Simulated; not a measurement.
# Calculated gradients around a point defect for CdSe with oxygen replacing Se

Defect: oxygen replacing Se, neutral cell, 32 atoms; a supercell of CdSe (wurtzite type, P6_3mc) built from an entry of the Crystallography Open Database (COD) (the entry's cell lengths or inner coordinates differ somewhat from later room-temperature determinations), with all atoms left at the host's positions.

```cif
data_Cd16Se15O
_symmetry_space_group_name_H-M 'P3m1'
_symmetry_Int_Tables_number 156
_cell_length_a 8.6000
_cell_length_b 8.6000
_cell_length_c 14.0400
_cell_angle_alpha 90.000
_cell_angle_beta 90.000
_cell_angle_gamma 120.000
loop_
_atom_site_label
_atom_site_type_symbol
_atom_site_symmetry_multiplicity
_atom_site_Wyckoff_symbol
_atom_site_fract_x
_atom_site_fract_y
_atom_site_fract_z
Cd1 Cd 1 a 0.0000 0.0000 0.0000
Cd2 Cd 1 a 0.0000 0.0000 0.5000
Cd3 Cd 3 d 0.0000 0.5000 0.0000
Cd4 Cd 3 d 0.0000 0.5000 0.5000
Cd9 Cd 3 d 0.1667 0.8333 0.2500
Cd10 Cd 3 d 0.1667 0.8333 0.7500
Cd15 Cd 1 c 0.6667 0.3333 0.2500
Cd16 Cd 1 c 0.6667 0.3333 0.7500
O O 1 a 0.0000 0.0000 0.1925
Se18 Se 1 a 0.0000 0.0000 0.6925
Se19 Se 3 d 0.0000 0.5000 0.1925
Se20 Se 3 d 0.0000 0.5000 0.6925
Se25 Se 3 d 0.1667 0.8333 0.4425
Se26 Se 3 d 0.1667 0.8333 0.9425
Se31 Se 1 c 0.6667 0.3333 0.4425
Se32 Se 1 c 0.6667 0.3333 0.9425
```

One atom of each set is listed.

Level of theory: DFT, PBE, plane waves and PAW, scalar-relativistic, 420 eV cutoff, Γ-centred 3×3×2 k-points, Fermi–Dirac smearing 0.01 eV.

V_zz is the principal component of the electric field gradient with the largest magnitude, η = (V_xx − V_yy)/V_zz and C_Q = eQV_zz/h.

Moments used: Q(17O) = -25.58 mb. A dash for C_Q marks nuclei without such a moment.

The last gradient column comes from a run on the pure host: its own cell of 4 atoms at the same lattice, PBE, 9×9×5 k-points, atoms as given. Small differences can come from the two k-meshes. The host run has forces up to 0.3 eV/Å, so its positions are off equilibrium and its gradients hang on them. Its pressure is 3 GPa.

Q: List the sites by distance from the defect with their parameters.

A: The run is not spin-polarised.

```csv
site,atoms alike,distance (Å),V_zz (10²¹ V/m²),η,C_Q (MHz),V_zz (η) in the pure host
O,1,0.00,-1.01,0.00,0.627,Se -1.62 (0.00)
Cd9,3,2.61,5.27,0.69,–,3.00 (0.00)
Cd1,1,2.70,8.70,0.00,–,3.00 (0.00)
Se25,3,4.30,-1.23,0.21,–,-1.62 (0.00)
Se26,3,4.30,-1.35,0.77,–,-1.62 (0.00)
Se19,3,4.30,2.78,0.75,–,-1.62 (0.00)
Cd16,1,7.95,2.95,0.00,–,3.00 (0.00)
Se20,3,8.23,-1.44,0.02,–,-1.62 (0.00)
```

The nearest sites are listed, then the nearest (where missing) and the farthest of each element: 8 of 16 sites, with |V_zz| up to 3.12 on the others.

Against the pure host, among the host's own atoms, the gradient tensor moves most on Cd9 at 2.61 Å, by 6.09 along its most changed direction (V_zz from 3.00 to 5.27, now along another axis); on Se20, the farthest listed (8.23 Å), it moves by 0.18. On Cd9 and Se19 the largest value lies along another axis than in the host, so the two V_zz can't be compared directly.

The impurity has 4 Cd at 2.61–2.70 Å.

The defect repeats with the cell of 32 atoms, so it feels its images. Se19, Cd16 and Se20 lie about as near to a second image as to the first, so V_zz and η there (zeros too) aren't those beside a lone defect. Without spin–orbit coupling (the program notes it for Cd) the gradients can shift by some per cent, and by up to a factor of two as the program warns. The neighbours have not yet relaxed around the defect (largest force 1.5 eV/Å), and relaxing can change the values around it severalfold.

Cost: of two timed runs behind this (inputs of 4 to 32 atoms), the shorter took 41 s of wall time and the longer 1.9 min, on 1 to 4 threads of Arm Neoverse N1 or Arm Neoverse V1. Launch command of the longer: `dft run input.yaml --threads 4 --pin off --max-ram 8192MiB --backend cpu --events-out ev --progress --plain --runs-dir out`. The machines were shared, and the program was a development build.
